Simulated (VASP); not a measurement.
# GaAs: relaxation of cell and atoms with LDA

Crystal: GaAs.

```
CELL_PARAMETERS angstrom
3.99359 0.00000 0.00000
-1.99680 3.45855 0.00000
0.00000 0.00000 6.58611
ATOMIC_POSITIONS crystal
Ga 0.33333 0.66667 0.99998
Ga 0.66667 0.33333 0.49998
As 0.33333 0.66667 0.37402
As 0.66667 0.33333 0.87402
```

Measurements of this composition are mostly on another form, of space group No. 216.

* Program: VASP 6.6.1
* Task: relaxation of cell and atoms
* Functional: LDA
* Potentials or basis: VASP PAW LDA potentials, release 64 (Ga_d, As)
* Cutoff: 600 eV
* k mesh: 12 × 12 × 6
* Occupations: gaussian, width 0.02 eV
* Spin: no spin polarisation
* Further INCAR settings: ALGO = Fast; EDIFF = 1e-07; IBRION = 2; EDIFFG = -0.004; NSW = 80; ISIF = 3

The relaxed volume is 22.07 Å³/atom, the relaxed cell is a = 3.954 Å, b = 3.954 Å, c = 6.520 Å, α = 90.00°, β = 90.00°, γ = 120.00° and the space group after relaxing (to 0.05 Å) is P6_3mc (No. 186). The energy gained by relaxing is 4.6 meV/atom and the ionic steps are 8. The pressure after relaxing is 0.0 GPa and the band gap on the k mesh is 0.51 eV, direct.

Step by step:
| step | energy change (eV) | largest force (eV/Å) | pressure (GPa) | volume (Å³) |
| --- | --- | --- | --- | --- |
| 1 | 0.0000 | 0.0009 | -2.09 | 90.97 |
| 2 | -0.0148 | 0.0133 | 0.99 | 87.11 |
| 3 | -0.0183 | 0.0086 | 0.01 | 88.25 |
| 4 | -0.0183 | 0.0084 | -0.05 | 88.30 |
| 5 | -0.0183 | 0.0006 | -0.05 | 88.30 |
| 6 | -0.0183 | 0.0000 | -0.05 | 88.30 |
| 7 | -0.0183 | 0.0006 | 0.03 | 88.26 |
| 8 | -0.0183 | 0.0012 | -0.02 | 88.27 |

Final structure:
```
CELL_PARAMETERS angstrom
3.95376 0.00000 0.00000
-1.97688 3.42406 0.00000
0.00000 0.00000 6.52003
ATOMIC_POSITIONS crystal
Ga 0.33333 0.66667 0.00005
Ga 0.66667 0.33333 0.50005
As 0.33333 0.66667 0.37395
As 0.66667 0.33333 0.87395
```

Levels at points of the mesh, in eV from the valence-band top:
| k point | band 16 | band 17 | band 18 | band 19 | band 20 | band 21 |
| --- | --- | --- | --- | --- | --- | --- |
| (0.00, 0.00, 0.00) | -0.20 | 0.00 | 0.00 | 0.51 | 0.64 | 3.41 |
| (0.50, 0.00, 0.00) | -2.84 | -2.56 | -1.28 | 1.18 | 2.26 | 3.69 |
| (0.00, 0.00, 0.50) | -0.75 | -0.75 | -0.75 | 1.40 | 1.40 | 4.26 |
| (0.50, 0.00, 0.50) | -2.31 | -2.19 | -2.19 | 1.17 | 1.17 | 2.81 |

Wall time 7.1 min on 1 thread of Intel(R) Xeon(R) Platinum 8488C (Sapphire Rapids), with other jobs on the host, peak memory 0.32 GiB.

A k mesh can miss the band edges. LDA gaps usually lie below the measured ones, often by a third to a half.
